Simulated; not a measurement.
## NbP₂: moving P off its site

NbP₂, C2/m, a = 8.891 Å, b = 3.283 Å, c = 7.567 Å, β = 119.0°. The structure is a Materials Project entry; whether it is the stable form wasn't checked. The program: PBE, PAW, 420 eV, Γ-centred 16×16×8 mesh on 6 atoms, Gaussian smearing 0.15 eV; no spin polarisation.

```
Nb P
1.0
     4.44542   -1.64168    0.00625
     4.44542    1.64168    0.00625
    -3.67410    0.00000    6.61512
Nb P
2 4
Direct
  0.84041 0.84041 0.79964
  0.15959 0.15959 0.20036
  0.59688 0.59688 0.89980
  0.40312 0.40312 0.10020
  0.13391 0.13391 0.52597
  0.86609 0.86609 0.47403
```

Atom 3 (P) moves by x along the unit vector (0.000, 0.000, 1.000), with its periodic images; all else is held. y is the free energy of the cell over the start, F the force along the path summed over the moved atoms.

```tsv
x (Å)	y (meV)	F (eV/Å)
-0.1000	39.47	0.76
-0.0667	?	?
-0.0333	4.62	0.27
0.0000	0.00	0.00
0.0667	19.39	-0.60
0.1000	44.61	-0.92
```

Fit y = c2 x² + c3 x³ + c4 x⁴ to the energies of the other rows, give the force constant, and predict energy and force of the missing row.

Least squares on the rows shown. y = 4185.7 x² + 2564.5 x³ + 1810.3 x⁴. The force constant is 2 c2 = 8.37 eV/Å² (for all images moving together, not for a lone atom). The force −dy/dx at the missing row is 0.53 eV/Å (computed 0.53). At x = -0.0667 the fit asked for gives 17.90 meV. The run gave 17.99 meV, so the fit is 0.09 meV too low, a small miss on the scale of the series.

Cost: 6 runs of about 5.6 core-minutes in all, on Intel Xeon 6975P-C (Granite Rapids) (shared hosts).